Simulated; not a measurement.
CuO (Tenorite): the effect of functional

The system is CuO (Tenorite).

```xyz
4
Lattice="2.3130 -1.6902 0.0000 2.3130 1.6902 0.0000 -0.8489 0.0000 4.9911" Properties=species:S:1:pos:R:3 pbc="T T T"
Cu    0.7320   -0.8343    2.4955
Cu    1.1565    0.8343    0.0000
O     1.6199    0.2802    3.7618
O     2.0444   -0.2802    1.2662
```

The cell isn't the ideal one: volume scaled by 0.96.

Alike in all runs:

```yaml
Program: an electronic-structure code
Task: single point
Potentials_or_basis: built-in PAW
k_mesh: 10 × 10 × 5
Occupations: fermi-dirac, width 0.05 eV
Spin: no spin polarisation
```

```csv
functional,cutoff,pressure (GPa),largest force (eV/Å)
LDA,420 eV (not typed: the program's choice for these potentials),-2.3,0.81
PBEsol,420 eV (not typed: the program's choice for these potentials),5.1,0.84
r2SCAN,500 eV (not typed: the program's choice for these potentials),?,?
```

Question: What does the run with functional r2SCAN give?

Answer: Pressure 6.8 GPa; largest force 0.86 eV/Å.

Caveats: the run has no spin polarisation; the PAW data sets come from PBE, with cores solved anew for the run's functional, which leaves a small shift of forces and pressure.

Wall-clock times with 4 atoms in the input: LDA single point, 13 s; PBEsol single point, 13 s; r2SCAN single point, 33 s. They ran on 2 threads of Intel Xeon at 2.5 GHz (Skylake/Cascade Lake). This isn't a like-for-like benchmark. The hosts were shared, so the times are rough. The program was a development build.
